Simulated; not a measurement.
An input for LaYO3

```yaml
crystal:
  lattice:
    - [6.123557, 0.0, 0.0]
    - [0.0, 8.610897, 0.0]
    - [0.0, 0.0, 5.915933]
  atoms:
    - { symbol: La, position: [0.45233, 0.25, 0.984148] }
    - { symbol: La, position: [0.04767, 0.75, 0.484148] }
    - { symbol: La, position: [0.95233, 0.25, 0.515852] }
    - { symbol: La, position: [0.54767, 0.75, 0.015852] }
    - { symbol: "Y", position: [0.0, 0.0, 0.0] }
    - { symbol: "Y", position: [0.5, 0.0, 0.5] }
    - { symbol: "Y", position: [0.5, 0.5, 0.5] }
    - { symbol: "Y", position: [0.0, 0.5, 0.0] }
    - { symbol: O, position: [0.192975, 0.070924, 0.691076] }
    - { symbol: O, position: [0.307025, 0.929076, 0.191076] }
    - { symbol: O, position: [0.692975, 0.429076, 0.808924] }
    - { symbol: O, position: [0.807025, 0.570924, 0.308924] }
    - { symbol: O, position: [0.807025, 0.929076, 0.308924] }
    - { symbol: O, position: [0.692975, 0.070924, 0.808924] }
    - { symbol: O, position: [0.307025, 0.570924, 0.191076] }
    - { symbol: O, position: [0.192975, 0.429076, 0.691076] }
    - { symbol: O, position: [0.062728, 0.25, 0.132746] }
    - { symbol: O, position: [0.437272, 0.75, 0.632746] }
    - { symbol: O, position: [0.562728, 0.25, 0.367254] }
    - { symbol: O, position: [0.937272, 0.75, 0.867254] }
kpoints:
  mp_grid: { grid: [4, 3, 4] }
scf:
  occupations: { method: fermi_dirac, width: 0.3 }
  n_extra_bands: 0
  max_iter: 75
hamiltonian:
  xc: pbe
  pseudopotentials: { kind: paw }
output:
  forces: true
  stress: true
  populations: true
  efg:
    quadrupole_moments_barn: { La: 0.206, O: -0.02558 }
    contact_densities: true
```

```sh
dft run input.yaml --threads 1 --pin off --max-ram 2560MiB --backend cpu --events-out ev --progress --plain --runs-dir out
```

**Question.** Does this calculation finish, and if not, why?

**Answer.** The input was rejected before any iteration. The input holds no extra empty bands under a smearing of 0.3 eV. The program says:

```
Error: inconsistent input (scf.n_extra_bands, scf.occupations.method): n_bands = 80 leaves no empty band above the 80 bands per channel that the deck's 160 electrons occupy, and the occupations search for the Fermi level (a smearing at a finite width, or tetrahedra): a level found among occupied bands alone can fill a metal as an insulator; raise scf.n_extra_bands until at least 81 bands are solved (omitted, it auto-derives to 108) (see scf.n_extra_bands in the input reference)
```

Against a sound input the change was `scf.n_extra_bands`: not typed → 0; `scf.occupations`: {method: fermi_dirac, width: 0.02} → {method: fermi_dirac, width: 0.3}; `scf.max_iter`: not typed → 75.

With the sound settings the run converges and gives V_zz (10²¹ V/m²) La -16.20 (η 0.59), Y 4.36 (η 0.59), O9 2.44 (η 0.15), O17 -0.45 (η 0.82); a site carries the number of its first atom in the input. Without spin–orbit coupling (the program notes it for La and Y) the gradients can shift by some per cent, and by up to a factor of two, as the program warns.
